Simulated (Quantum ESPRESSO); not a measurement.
SnS2 (Berndtite-2T), 3 atoms in the cell. Symmetry: P-3m1, No. 164, trigonal system. Conventional cell: a = 3.639 Å, b = 3.639 Å, c = 5.868 Å, α = 90.00°, β = 90.00°, γ = 120.00°. Around Sn (site symmetry -3m) lie 6 S at 2.56 Å. S (site symmetry 3m) is surrounded by 3 Sn at 2.56 Å. 

- Program: Quantum ESPRESSO 7.5
- Task: single point
- Functional: PBE
- Potentials or basis: PseudoDojo 0.4 FR PBE standard
- Cutoff: 980 eV
- Density cutoff: 3918 eV
- k mesh: 4 × 4 × 2
- Occupations: fermi-dirac, width 0.05 eV
- Spin: spin-orbit coupling, no magnetisation
- Mixing beta: 0.5
- Most SCF iterations: 120
- SCF threshold: 6e-10 Ry

Potentials or basis: PseudoDojo 0.4 FR PBE standard.

Run with:

```console
$ OMP_NUM_THREADS=1 mpirun -n 2 pw.x -nk 2 -in pw.in > pw.out
```

Hardware: 2 MPI ranks on Arm Neoverse V1, on a shared host.

Question: Estimate the wall time of this run.

Answer: Wall time 32 s on 2 MPI ranks on Arm Neoverse V1 (shared host), peak memory 0.38 GiB a rank. Counts: scf iterations 10, k pools 2, bands 40, k points 8, g dense 37493.
